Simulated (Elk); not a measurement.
# RbAu under changes of volume

One of the cells (35.098 Å³/atom); the others are scaled copies at fixed shape and fractional positions:

```xyz
2
Lattice="4.1251 0.0000 0.0000 0.0000 4.1251 0.0000 0.0000 0.0000 4.1251" Properties=species:S:1:pos:R:3 pbc="T T T"
Au    0.0000    0.0000    0.0000
Rb    2.0626    2.0626    2.0626
```

| Item | Value |
| --- | --- |
| Program | Elk 11.2.3 (patched build) |
| Functional | PBE |
| Potentials or basis | APW+lo converged |
| rgkmax | 10 |
| k mesh | 7 × 7 × 7 |
| Occupations | fermi-dirac, width 0.05 eV |
| Spin | no spin polarisation |

```csv
volume (Å³/atom),energy over the lowest point (meV/atom),gap on the mesh (eV)
32.345,26.90,1.07
33.034,18.50,1.08
33.722,?,?
35.098,3.37,1.12
35.786,1.10,1.14
36.475,0.00,1.15
```

Task: What does the run at 33.722 Å³/atom give?

Result: Energy over the lowest point 11.92 meV/atom; gap on the mesh 1.09 eV.

Worked out: A Birch-Murnaghan fit of order 3 (a polynomial in V^(-2/3)) to the other rows has its minimum at 36.86 Å³/atom, just outside them, with B0 = V·E''(V) = 12.2 GPa and B' = 4.8. It gives 11.91 meV/atom at 33.722 Å³/atom, against the run's 11.92. A straight line through the other rows of the gap, of slope 0.684 eV per unit of ln V, gives 1.10 eV, against the run's 1.09.

Energies are extrapolated to zero smearing.

Caveats: spin-orbit coupling is left out, which moves the levels of the heavy elements; an odd mesh through Γ misses points on the zone boundary, where band edges often lie.

Time and hardware: 6 timed runs behind this (PBE equation of state; inputs of 2 atoms) needed 31 to 35 s of wall time each (median 33 s), on 2 threads of Arm Neoverse V2. Launch command: `OMP_NUM_THREADS=2 elk`. The hosts were shared with other jobs.
